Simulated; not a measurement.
# SrSeO3: the cost of one run

Method: DFT PBE, plane waves, PAW, scalar-relativistic, no spin polarisation.

## Step 1: Starting point

The cell holds 10 atoms (O6Se2Sr2): a = 6.652 Å, b = 5.543 Å, c = 4.510 Å, α = 90.00°, β = 107.42°, γ = 90.00°.

As a file:

```cif
data_structure
_symmetry_space_group_name_H-M 'P 1'
_symmetry_Int_Tables_number 1
_cell_length_a 6.6518
_cell_length_b 5.5429
_cell_length_c 4.5103
_cell_angle_alpha 90.000
_cell_angle_beta 107.419
_cell_angle_gamma 90.000
_cell_volume 158.67
loop_
_atom_site_label
_atom_site_type_symbol
_atom_site_fract_x
_atom_site_fract_y
_atom_site_fract_z
_atom_site_occupancy
Sr1 Sr 0.70160 0.25000 0.34730 1
Sr2 Sr 0.29840 0.75000 0.65270 1
Se1 Se 0.15660 0.25000 0.06390 1
Se2 Se 0.84340 0.75000 0.93610 1
O1 O 0.10810 0.25000 0.67350 1
O2 O 0.89190 0.75000 0.32650 1
O3 O 0.32870 0.48550 0.17430 1
O4 O 0.67130 0.98550 0.82570 1
O5 O 0.67130 0.51450 0.82570 1
O6 O 0.32870 0.01450 0.17430 1
```

## Step 2: Molecular dynamics

Contents of input.yaml:

```yaml
crystal:
  lattice:
    - [6.651788, 0.0, 0.0]
    - [0.0, 5.542887, 0.0]
    - [-1.350201, 0.0, 4.303485]
  atoms:
    - { symbol: Sr, position: [0.7016, 0.25, 0.3473] }
    - { symbol: Sr, position: [0.2984, 0.75, 0.6527] }
    - { symbol: Se, position: [0.1566, 0.25, 0.0639] }
    - { symbol: Se, position: [0.8434, 0.75, 0.9361] }
    - { symbol: O, position: [0.1081, 0.25, 0.6735] }
    - { symbol: O, position: [0.8919, 0.75, 0.3265] }
    - { symbol: O, position: [0.3287, 0.4855, 0.1743] }
    - { symbol: O, position: [0.6713, 0.9855, 0.8257] }
    - { symbol: O, position: [0.6713, 0.5145, 0.8257] }
    - { symbol: O, position: [0.3287, 0.0145, 0.1743] }
kpoints:
  mp_grid: { grid: [3, 3, 4] }
magnetization:
  spin_polarized: false
scf:
  occupations: { method: fermi_dirac, width: 0.05 }
hamiltonian:
  pseudopotentials: { kind: paw }
  xc: pbe
basis:
  ecutwfc: 420
md:
  timestep: 1.0
  n_steps: 60
  ensemble: nve
  temperature: 600.0
  initial_velocities: maxwell_boltzmann
  seed: 202889
```

The run is started by

```
dft run input.yaml --threads 2 --pin off --max-ram 2560MiB --backend cpu --events-out ev --progress --plain --runs-dir out
```

**Question.** How long does this run take on 2 threads of Arm Neoverse N1, shared host, and how much memory does it need?

About 9.4 min, with a peak of 0.68 GiB.
